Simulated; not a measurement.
# YbZn (Pm-3m): convergence with smearing width

Aim: find how far smearing width must go before the results for YbZn settle, at r2SCAN. This setting moves, with any that are tied to it; all else stays.

All numbers are computed with an electronic-structure code; they aren't measurements. Logs are shortened: lines on timing, memory, paths and dates and some standing lists are left out, and cuts for length are marked.

### Step 1. Starting point

It takes space group Pm-3m (No. 221, cubic). The conventional cell has a = 3.612 Å, b = 3.612 Å, c = 3.612 Å, α = 90.00°, β = 90.00°, γ = 90.00°. Around Yb (site symmetry m-3m) lie 8 Zn at 3.13 Å. Zn (site symmetry m-3m) has 8 Yb at 3.13 Å as nearest neighbours.

The cell comes from a database or a generator and needn't be the stable form of this composition.

### Step 2. With smearing width 0.3 eV

Input file input.yaml:

```yaml
crystal:
  lattice:
    - [3.611772, 0.0, 0.0]
    - [0.0, 3.611772, 0.0]
    - [0.0, 0.0, 3.611772]
  atoms:
    - { symbol: Yb, position: [0.0, 0.0, 0.0], spin: 1.0 }
    - { symbol: Zn, position: [0.5, 0.5, 0.5] }
hamiltonian:
  xc: r2scan
  pseudopotentials: { kind: paw }
magnetization:
  spin_polarized: true
kpoints:
  mp_grid: { grid: [6, 6, 6] }
scf:
  occupations: { method: fermi_dirac, width: 0.3 }
output:
  forces: true
  stress: true
  eigenvalues: true
```

Potentials or basis: built-in PAW.

Launch:

```console
> dft run input.yaml --threads 2 --pin off --max-ram 5632MiB --backend cpu --events-out ev --progress --plain --runs-dir out
```

What it wrote:

```text
Warning: where an SCF of this run starts from atoms to list the orders of its open shells, Yb (site 0, from 0) starts with 0.44 μB on its 4f shell and 0.44 μB on its 5d shell, in the place of the 1.00 μB that the deck gives it: its open shells can hold no more by Hund's first rule. To start from spheres of the given moment, type scf.initial_density.shell_occupations: []
Warning: RAYON_NUM_THREADS=2 ignored (pool sized by the plan → 2); use --threads N
band count auto-derived: 25 (N_el = 36.0; filled up to band 18; 23 by the electrons, moments and atoms)
Engine: dft, aarch64-unknown-linux-gnu
Pseudopotentials: kind: paw
Pseudopotential: Yb, paw, valence charge 24, recommended cutoff 500 eV (meta_gga), Yb.paw
Pseudopotential: Zn, paw, valence charge 12, recommended cutoff 500 eV (meta_gga), Zn.paw
Functional definition: r2SCAN
  parameter k0 = 0.174
  parameter k1 = 0.065
  parameter a1 = 4.9479
  exchange = r2scan_x(k0 = k0, k1 = k1, a1 = a1)
  correlation = r2scan_c
Crystal: 2 atoms, lattice volume = 47.115 Å³
Basis set: ecut = 500 eV, 1213 PW (Γ), exchange–correlation on 108×108×108 points (64 copies of the dense FFT grid, shifted against one another)
Bands: 25, of which v1, the nominal top of the filled ones, is band 18 counted from 1 (17 counted from 0)
Symmetry: 48 space group operations
Space group: Pm-3m (ITA 221), of the structure as read, at distance tolerance 3.6e-5 Å
Magnetic group: BNS 221.92 (UNI 1594), of the structure as read, at distance tolerance 3.6e-5 Å
k-points: 20 of 216
Non-local potential: Yb, projectors of the file, l = 0: 3, l = 1: 2, l = 2: 2, l = 3: 3
Non-local potential: Zn, projectors of the file, l = 0: 2, l = 1: 2, l = 2: 3, l = 3: 1
PAW form: soft (Blöchl's): semilocal exchange-correlation on the pseudo side does not see the compensation charge
PAW frozen core: Yb, regenerated for the run's functional (the file was generated under x = pbe(κ = 0.804, μ = 0.2195149727645171), c = pbe(β = 0.06672455060314922))
PAW frozen core: Zn, regenerated for the run's functional (the file was generated under x = pbe(κ = 0.804, μ = 0.2195149727645171), c = pbe(β = 0.06672455060314922))
PAW one-centre angular grid: Yb, 2702 points (default); XC on 160 Gauss nodes
PAW one-centre angular grid: Zn, 590 points (default); XC on 261 of its mesh's 2673 points in the sphere
Initial density: superposition of atomic densities (chi_scale 0.1, normalization cell)
Starting moments: Σ|m| = 1 μB on 1 of 2 sites
Initial wavefunctions: pseudopotential atomic-orbital guess
[... 21 lines left out ...]
SCF iter  17: F=—  HF=-17132.665961 eV  |F-HF|=—  |Δ(HF+E_count)|=   5.43e-8  Δρ=4.40e-6 (↑3.58e-6 ↓4.40e-6)  dr2=1.48e-8  dr2_τ=1.62e-10  dr2_m=3.80e-10  M=-0.000 μB ∫|m|=0.000 μB  β_m=1.00  ethr=3.65e-10  ⟨swp⟩=2.1  Hψ=1794  notcnv=0  κ⁻¹=2.4e-5(r=8)
SCF iter  18: F=—  HF=-17132.665961 eV  |F-HF|=—  |Δ(HF+E_count)|=   1.23e-8  Δρ=2.63e-6 (↑2.19e-6 ↓2.63e-6)  dr2=1.11e-8  dr2_τ=3.24e-11  dr2_m=8.42e-11  M=-0.000 μB ∫|m|=0.000 μB  β_m=0.30  ethr=4.11e-11  ⟨swp⟩=2.1  Hψ=1594  notcnv=0  κ⁻¹=1.8e-5(r=8)
iter 19 did not close the SCF: its close was put off for a magnetic moment that had not settled (scf_convergence_deferred on its scf_iter line)
SCF iter  19: F=-17132.665961 eV  HF=-17132.665961 eV  |F-HF|=5.58e-8  |Δ(HF+E_count)|=   1.38e-8  Δρ=7.32e-6 (↑4.14e-6 ↓7.32e-6)  dr2=5.09e-8  dr2_τ=1.60e-11  dr2_m=1.29e-9  M=-0.000 μB ∫|m|=0.000 μB  β_m=0.38  ethr=3.08e-11  ⟨swp⟩=2.9  Hψ=4042  notcnv=0  κ⁻¹=6.4e-6(r=8)
iter 20 did not close the SCF: its close was put off for a magnetic moment that had not settled (scf_convergence_deferred on its scf_iter line)
SCF iter  20: F=-17132.665961 eV  HF=-17132.665961 eV  |F-HF|=2.91e-9  |Δ(HF+E_count)|=   1.78e-9  Δρ=1.97e-6 (↑1.97e-6 ↓1.38e-6)  dr2=4.19e-9  dr2_τ=7.23e-12  dr2_m=1.57e-10  M=0.000 μB ∫|m|=0.000 μB  β_m=0.37  ethr=3.08e-11  ⟨swp⟩=2.8  Hψ=3646  notcnv=0  κ⁻¹=9.2e-6(r=8)
iter 21 did not close the SCF: its close was put off for a magnetic moment that had not settled (scf_convergence_deferred on its scf_iter line)
SCF iter  21: F=-17132.665961 eV  HF=-17132.665961 eV  |F-HF|=2.18e-11  |Δ(HF+E_count)|=  5.75e-10  Δρ=6.32e-7 (↑3.32e-7 ↓6.32e-7)  dr2=2.05e-10  dr2_τ=1.76e-12  dr2_m=5.60e-11  M=-0.000 μB ∫|m|=0.000 μB  β_m=0.44  ethr=1.16e-11  ⟨swp⟩=2.1  Hψ=3134  notcnv=0  κ⁻¹=8.8e-6(r=8)
SCF iter  22: F=-17132.665961 eV  HF=-17132.665961 eV  |F-HF|=1.27e-10  |Δ(HF+E_count)|=  1.49e-10  Δρ=2.87e-7 (↑2.87e-7 ↓2.38e-7)  dr2=3.06e-11  dr2_τ=8.52e-13  dr2_m=1.30e-11  M=0.000 μB ∫|m|=0.000 μB  ethr=1.00e-12  ⟨swp⟩=1.6  Hψ=2781  notcnv=0
SCF 1 converged in 22 iterations: F = -17132.665961 eV  dr2 = 3.06e-11
WARN: the starting moments were not kept: the SCF closed with an absolute magnetisation of 1.2e-5 μB, where they sum to 1 μB in size (1 site). That is at most 0.1 of that sum. Measured as dr2_m measures the in/out step, that magnetisation stands 8.3e-11 eV from none, at or under the dr2_threshold of 1.0e-7 eV: it is no larger than a step whose dr2_m would equal this threshold. The system may hold no moment; this SCF shows only that its start led to no more than that. To try another start: raise the starting moments (crystal.atoms[].spin, magnetization.per_species, magnetization.initial_magnetization, or on a non-collinear deck that types none of these the spinor_matrix: blocks that start its atoms; where the total moment is fixed, keep their sum and leave initial_magnetization as it is; typed ones take the place of any that the run laid by itself, positive ones on a crystal's lanthanoids without a Hubbard term where scf.initial_density.shell_occupations: [] is typed) or, if the notice of its spin-set hold's release reads "site moments contracting" or "site moments show no strong build", lengthen the hold (scf.mixing.spin_hold: { on: { confirm: 4 } }). Each may lead to a state that holds a moment. A second SCF, from the converged charge density, with the starting moments and any scf.initial_density.shell_occupations laid on it anew, would have followed, and was not run: the deck does not ask for one (magnetization.retry_lost_moments is false, the default). To let it run, set magnetization.retry_lost_moments: true and run the deck again, where that key's refused combinations let it; where memory then withholds it, that run's warning says so.
this state was not tested for a lower state beside it, because the mixer in use, unlike msr1, does not test its closes by its own steps (another_mixer; see scf.mixing.algorithm and scf.lower_state_search)
SCF converged after 22 iterations
Magnetization: 0.0000 μB (18.0000 up, 18.0000 down)
Absolute magnetization: 0.0000 μB (∫|ρ↑−ρ↓|, with the PAW one-centre terms)
Spin contamination: 0.0000 ħ² per cell (⟨S²⟩ above its minimum at these occupations)
Per-site moments (μB) at R_I (Å): [(-3.928937581522567e-6, 1.2902531006793985), (7.107657781847945e-7, 1.2902531006793985)]
Free energy (F): -17132.665961 eV
Harris-Foulkes:  -17132.665961 eV  (|F-HF|=1.27e-10)
Internal energy: -17131.881368 eV  (E = F + TS)
E sigma→0 (E₀):  -17132.273665 eV
Entropy (-TS):   -0.784593 eV (-392.296 meV/atom)
Fermi energy:    11.478988 eV
--- Per-component energies (eV) ---
  E_band       = 55.116680
  E_kinetic    = 488.818904
  E_local      = -7529.856023  (includes V_loc(G=0)·N_el)
  E_nonlocal   = 1144.249760
  E_hartree    = 3244.462584
  E_xc         = -286.946804
  E_vxc        = -286.376205  (∫ρ·V_xc dr)
  E_paw        = -9200.188464  (= ΣΔE_a)
  E_vpaw       = -268.301203  (= ΣTr[D̂ρ^β])
  E_aug_tail   = -0.000035  (compensation charges beyond the density's cutoff)
  E_vtau       = 17.656417  (kinetic-family band-sum trace: ∫τ·v_τ [+ j·A + Jᵃ·Aᵃ] dr)
  E_ewald      = -4993.087878
  E_core_change = 0.666588  (= ΣΔE_core)
  E_smearing   = -0.784593  (= −TS)
  E_closure    = 0.000000  (closes the sum)
  Σ components = -17132.665961   (vs F -17132.665961, Δ=0.00e0)
--- Forces (eV/Å), atoms counted from 1 ---
  atom   1  Yb    -0.00000000     0.00000000    -0.00000000
  atom   2  Zn     0.00000000    -0.00000000     0.00000000
  max |Σ_I F_I| component: 1.24e-29 eV/Å
--- Stress (GPa, compression-positive) ---
       -2.166172       0.000000       0.000000
       -0.000000      -2.166172       0.000000
        0.000000       0.000000      -2.166172
  P = ⅓ Tr σ = -2.1662 GPa (-21.662 kbar)
--- Band table (eV; the first three rows and the last of 40) ---
  k-point 0 ↑: bands = ["-42.1420", "-13.6739", "-13.6739", "-13.6739", "3.9607", "4.1371", "4.1371", "4.3316", "4.3316", "4.3316", "10.3406", "10.3406", "10.3406", "10.3486", "10.3486", "10.3486", "10.3853", "12.5873", "12.5873", "16.4369", "16.4369", "16.4369", "17.5668", "17.5668", "17.5668"]
  k-point 1 ↑: bands = ["-42.1401", "-13.7344", "-13.6686", "-13.6686", "4.1491", "4.1704", "4.3213", "4.3213", "4.3348", "4.3871", "10.3136", "10.3398", "10.3493", "10.3493", "10.3592", "10.3592", "10.3839", "11.9479", "12.7337", "15.3710", "15.3710", "15.9316", "17.6137", "18.8537", "18.8537"]
  k-point 2 ↑: bands = ["-42.1361", "-13.8530", "-13.6581", "-13.6581", "4.1732", "4.2467", "4.3011", "4.3011", "4.3413", "5.5766", "9.7294", "10.3238", "10.3586", "10.3586", "10.3811", "10.3926", "10.3926", "10.4015", "13.0692", "14.3357", "14.3357", "17.1049", "17.7110", "20.6567", "20.7251"]
  k-point 19 ↓: bands = ["-42.1187", "-13.8452", "-13.8452", "-13.8452", "4.2227", "4.2227", "4.2227", "4.4495", "4.4495", "9.9040", "10.0818", "10.0818", "10.0818", "10.3460", "10.3460", "10.3460", "10.3999", "10.3999", "10.3999", "11.5604", "16.8747", "16.8747", "16.8747", "19.2565", "19.2565"]
```

It took 11 s on 2 threads of Arm Neoverse V1, shared host; peak memory 0.45 GiB.

Results:

```yaml
Free_energy: -17132.6660 eV
Pressure: -2.2 GPa
Band_gap_on_the_k_mesh: none (metal or under the smearing width)
Net_moment: 0.00 μB per cell
Absolute_moment: 0.00 μB per cell
```

### Step 3. With smearing width 0.2 eV

Edit input.yaml of step 2 so:

```diff
@@ -16,3 +16,3 @@
 scf:
-  occupations: { method: fermi_dirac, width: 0.3 }
+  occupations: { method: fermi_dirac, width: 0.2 }
 output:
```

Potentials or basis: built-in PAW.

Launch:

```console
> dft run input.yaml --threads 2 --pin off --max-ram 5632MiB --backend cpu --events-out ev --progress --plain --runs-dir out
```

Run time: 11 s. Hardware: 2 threads of Arm Neoverse V1, shared host; peak memory 0.45 GiB.

Results:

- Free energy: -17132.4360 eV
- Pressure: -2.2 GPa
- Band gap on the k mesh: none (metal or under the smearing width)
- Net moment: 0.00 μB per cell
- Absolute moment: 0.00 μB per cell

### Step 4. With smearing width 0.15 eV

Edit input.yaml of step 3 so:

```diff
@@ -16,3 +16,3 @@
 scf:
-  occupations: { method: fermi_dirac, width: 0.2 }
+  occupations: { method: fermi_dirac, width: 0.15 }
 output:
```

Launch:

```console
> dft run input.yaml --threads 2 --pin off --max-ram 5632MiB --backend cpu --events-out ev --progress --plain --runs-dir out
```

Run time: 13 s. Hardware: 2 threads of Arm Neoverse V1, shared host; peak memory 0.45 GiB.

Results:

- Free energy: -17132.3467 eV
- Pressure: -2.3 GPa
- Band gap on the k mesh: none (metal or under the smearing width)
- Net moment: 0.00 μB per cell
- Absolute moment: 0.00 μB per cell

### Step 5. With smearing width 0.1 eV

Edit input.yaml of step 4 so:

```diff
@@ -16,3 +16,3 @@
 scf:
-  occupations: { method: fermi_dirac, width: 0.15 }
+  occupations: { method: fermi_dirac, width: 0.1 }
 output:
```

Launch:

```console
> dft run input.yaml --threads 2 --pin off --max-ram 5632MiB --backend cpu --events-out ev --progress --plain --runs-dir out
```

Wall time 17 s (2 threads of Arm Neoverse V1, shared host); peak memory 0.44 GiB.

Results:

- Free energy: -17132.2793 eV
- Pressure: -2.4 GPa
- Band gap on the k mesh: none (metal or under the smearing width)
- Net moment: 0.08 μB per cell
- Absolute moment: 0.08 μB per cell
- Site moments: Yb +0.08; Zn +0.00 μB

### Step 6. With smearing width 0.05 eV

Edit input.yaml of step 5 so:

```diff
@@ -16,3 +16,3 @@
 scf:
-  occupations: { method: fermi_dirac, width: 0.1 }
+  occupations: { method: fermi_dirac, width: 0.05 }
 output:
```

Potentials or basis: built-in PAW.

Launch:

```console
> dft run input.yaml --threads 2 --pin off --max-ram 5632MiB --backend cpu --events-out ev --progress --plain --runs-dir out
```

Wall time 18 s (2 threads of Arm Neoverse V1, shared host); peak memory 0.44 GiB.

It converged, with:

```yaml
Free_energy: -17132.2428 eV
Pressure: -2.6 GPa
Band_gap_on_the_k_mesh: none (metal or under the smearing width)
Net_moment: 0.00 μB per cell
Absolute_moment: 0.00 μB per cell
```

### Step 7. With smearing width 0.025 eV

Edit input.yaml of step 6 so:

```diff
@@ -16,3 +16,3 @@
 scf:
-  occupations: { method: fermi_dirac, width: 0.05 }
+  occupations: { method: fermi_dirac, width: 0.025 }
 output:
```

Launch:

```console
> dft run input.yaml --threads 2 --pin off --max-ram 5632MiB --backend cpu --events-out ev --progress --plain --runs-dir out
```

Run time: 13 s. Hardware: 2 threads of Arm Neoverse V1, shared host; peak memory 0.44 GiB.

Results (log left out):

```yaml
Free_energy: -17132.2372 eV
Pressure: -2.6 GPa
Band_gap_on_the_k_mesh: none (metal or under the smearing width)
Net_moment: 0.00 μB per cell
Absolute_moment: 0.00 μB per cell
```

### Step 8. With smearing width 0.01 eV

Edit input.yaml of step 7 so:

```diff
@@ -16,3 +16,3 @@
 scf:
-  occupations: { method: fermi_dirac, width: 0.025 }
+  occupations: { method: fermi_dirac, width: 0.01 }
 output:
```

Launch:

```console
> dft run input.yaml --threads 2 --pin off --max-ram 5632MiB --backend cpu --events-out ev --progress --plain --runs-dir out
```

Wall time 13 s (2 threads of Arm Neoverse V1, shared host); peak memory 0.45 GiB.

Results (log left out):

* Free energy: -17132.2358 eV
* Pressure: -2.6 GPa
* Band gap on the k mesh: none (metal or under the smearing width)
* Net moment: 0.03 μB per cell
* Absolute moment: 0.04 μB per cell
* Site moments: Yb +0.03; Zn -0.00 μB

### Step 9. With smearing width 0.005 eV

Edit input.yaml of step 8 so:

```diff
@@ -16,3 +16,3 @@
 scf:
-  occupations: { method: fermi_dirac, width: 0.01 }
+  occupations: { method: fermi_dirac, width: 0.005 }
 output:
```

Potentials or basis: built-in PAW.

Launch:

```console
> dft run input.yaml --threads 2 --pin off --max-ram 5632MiB --backend cpu --events-out ev --progress --plain --runs-dir out
```

Run time: 10 s. Hardware: 2 threads of Arm Neoverse V1, shared host; peak memory 0.44 GiB.

The run converged. Its results:

```
Free energy            : -17132.2354 eV
Pressure               : -2.6 GPa
Band gap on the k mesh : none (metal or under the smearing width)
Net moment             : 0.03 μB per cell
Absolute moment        : 0.04 μB per cell
Site moments           : Yb +0.03; Zn -0.00 μB
```

### Step 10. Summary

```
smearing width  energy less the tightest run, at zero smearing (meV/atom)  pressure (GPa)  absolute moment (μB)  SCF cycles  CPU time (s)  peak memory (GiB)
        0.3 eV                                                     -19.20           -2.17                  0.00          22            21               0.45
        0.2 eV                                                      -1.86           -2.24                  0.00          23            21               0.45
       0.15 eV                                                       3.88           -2.31                  0.00          27            25               0.45
        0.1 eV                                                       4.74           -2.43                  0.08          36            33               0.44
       0.05 eV                                                       0.84           -2.60                  0.00          41            35               0.44
      0.025 eV                                                      -0.24           -2.65                  0.00          27            25               0.44
       0.01 eV                                                      -0.07           -2.65                  0.04          28            25               0.45
      0.005 eV                                                       0.00           -2.64                  0.04          21            19               0.44
```

Against the tightest run, the energy stays within 1 meV/atom from 0.05 eV on; the pressure stays within 0.1 GPa from 0.05 eV on; the absolute moment stays within 0.02 μB from 0.01 eV on. Narrower smearing needs a denser k mesh, so at a fixed mesh the narrowest width isn't the most accurate. The tightest run that finished is the yardstick and may itself not be fully converged.

Caveats: the magnetic or orbital state may not be the lowest; spin-orbit coupling is left out, which moves the levels of the heavy elements; without U or exact exchange the f levels are misplaced, which can shift volumes; the PAW data sets come from PBE, with cores solved anew for the run's functional, which leaves a small shift of forces and pressure; the starting moments weren't kept.
